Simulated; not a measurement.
## Relaxing palladium (fcc)

All numbers below come from an electronic-structure code, DFT, revPBE, plane waves (420 eV) with PAW, scalar-relativistic. (PAW data from PBE, frozen cores regenerated.)

k-point mesh 14×14×14, Fermi-Dirac smearing 0.1 eV, no spin polarisation. Cell and atoms relax.

Starting structure:

```yaml
crystal:
  lattice:
    - [0.00000, 1.94490, 1.94490]
    - [1.94490, 0.00000, 1.94490]
    - [1.94490, 1.94490, 0.00000]
  atoms:
    - { symbol: Pd, position: [0.00000, 0.00000, 0.00000] }
```

**Question.** What cell does the relaxation end in?

**Answer.** Fm-3m with a = 3.974 Å; 15.69 Å³ per atom against 14.71 at the start (6.6 %).

**Question.** How much energy does the relaxation gain?

**Answer.** 32.7 meV per atom.

Timing: the revPBE relaxation behind this took 3.4 s of wall time on 4 threads (processor not recorded). The program was a development build.
